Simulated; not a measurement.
# Which element?

Cell vectors (Å):

```
 1.6011  0.9244  5.6442
-1.6011  0.9244  5.6442
 0.0000 -1.8488  5.6442
```

| atom | a | b | c |
| --- | --- | --- | --- |
| Sc | 0.5000 | 0.5000 | 0.5000 |
| X | 0.0000 | 0.0000 | 0.0000 |
| O | 0.1070 | 0.1070 | 0.1070 |
| O | 0.8930 | 0.8930 | 0.8930 |

Computed with PBEsol, PAW on the program's default frozen-core files (fitted under PBE), scalar-relativistic. k mesh 8×8×8, strains of ±0.005, fixed occupations.

Elastic constants of a crystal by Kohn-Sham DFT: slopes of the stress over finite engineering strains of the given cell, Voigt indices, Cartesian axes as in the cell vectors.

| index | elastic (GPa) |
| --- | --- |
| 11 | 218.3 |
| 12 | 72.1 |
| 13 | 108.9 |
| 14 | -0.7 |
| 33 | 393 |
| 44 | 19.7 |

Problem. All X atoms are one element. Which one was computed?

Solution. Cu; the crystal is ScCuO2 (R-3m).

Limits of these numbers: frozen-core PAW files fitted under PBE, their cores solved anew for the functional of the run.

Run time: the PBEsol elastic-constant run behind this (4 atoms in its input) needed 2.2 min of wall time on 2 threads of Arm Neoverse V1, with a peak memory of 0.52 GiB. The host was shared, so the time is rough. The program was a development build.
